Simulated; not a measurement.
# Charge transition levels of the Mn on the Mg site in MgO, term by term

These are results of an electronic-structure code, DFT PBE, scalar-relativistic, plane waves, PAW, not measurements. (420 eV cutoff, 2×2×2 k-mesh, shifted by half a step, Gaussian smearing of 0.01 eV, collinear spin)

Host crystal, relaxed:

```xyz
2
Lattice="0.0000 2.1268 2.1268 2.1268 0.0000 2.1268 2.1268 2.1268 0.0000" Properties=species:S:1:pos:R:3 pbc="T T T"
Mg    0.0000    0.0000    0.0000
O     2.1268    2.1268    2.1268
```

The Mn on the Mg site was set at (0.000, 0.000, 0.000) of the host cell, in a supercell of 32 sites (308 Å³), relaxed at fixed cell in each charge q, from a start with the atoms near it displaced at random. The host's Kohn–Sham gap is 4.46 eV and its static dielectric constant 11.2 (mean). For each charge: the supercell's free energy over the neutral one with q electrons exchanged at the valence band top, F(q) − F(0) + qE_v; the image-charge term; and the term that aligns the potential far from the defect with the host's.

| q | F(q) − F(0) + qE_v (eV) | image charge (eV) | alignment (eV) |
| --- | --- | --- | --- |
| +1 | -2.636 | 0.275 | 0.222 |
| 0 | 0.000 | 0.000 | 0.000 |
| -1 | 5.495 | 0.275 | -0.402 |

Question: Add the terms and find the levels between neighbouring charges, ε(q/q′) = [A(q′) − A(q)]/(q − q′), with and without the two corrections.

Answer: A(q): -2.139 eV for +1, 0.000 eV for 0, 5.369 eV for -1.
```
 level corrected (eV over E_v) uncorrected (eV)
(+1/0)                     2.14              2.64
(0/-1)                     5.37              5.50
```

As a check, a point charge in a simple cubic cell of this volume has q²αe²/(2εL) = 0.270 q² eV (e² = 14.40 eV Å, α = 2.837, L = 6.75 Å); the shape of the real cell can change it somewhat. The term grows as q², so it pushes donor levels down and acceptor levels up. The program doubts the alignment for q = +1, -1, so levels beside it are uncertain by about that term.

Question: Which of these charges is lowest with the Fermi level at the valence band top, at mid-gap and at the conduction band bottom?

Answer: The line A(q) + qE_F that lies lowest gives the charge: +1 at E_F = 0.00 eV, 0 at E_F = 2.23 eV, 0 at E_F = 4.46 eV. (0/-1) falls outside this Kohn–Sham gap, so the change of charge isn't reached within it; the real gap is usually wider and may hold a localised level, while a level that comes from a carrier in the host's bands only marks the band edge and moves with it. In charge -1 the extra carrier may sit in the host's bands, sampled away from their edge; a term of -0.91 eV would put the level beside it at that edge (it also undoes corrections that don't apply to a spread carrier) and isn't included above. Charges beyond those computed could lie lower near the band edges.

Question: The neutral defect forms at 3.11 eV with atoms taken from and returned to the elements. What are the formation energies at those three Fermi levels, and what share of sites would hold the defect at 1200 K with E_F at mid-gap, if the host still stood at that temperature?

Answer: E_f = E_f(0) + A(q) + qE_F = 0.97, 3.11, 3.11 eV. In the dilute limit the share is exp(−E_f/k_BT) = exp(−3.109/0.1034) = 8.8×10⁻¹⁴, leaving out degeneracy and vibrational entropy. Both elements stand at their elemental potentials, a limit that the host or competing compounds often put out of reach. The small cell and the narrow Kohn–Sham gap leave errors of tenths of an eV or more, which change the share by orders of magnitude.

Run times: 7 of the runs behind this (inputs of 2 to 32 atoms) needed 2.4 s to 6.7 min of wall time each (median 96 s), on 1 to 10 threads of Arm Neoverse V1 or Intel Xeon Platinum 8259CL (Skylake/Cascade Lake), where recorded. Of these: PBE single point, 2.4 s on 4 threads; PBE relaxation (3 runs), 1.7 to 6.7 min each on 4 threads. Launch command of the longest: `dft run input.yaml --threads 4 --pin off --max-ram 10240MiB --backend cpu --events-out ev --progress --plain --runs-dir out`. This isn't a like-for-like benchmark. Some machines were shared, so the times are rough. The program was a development build.
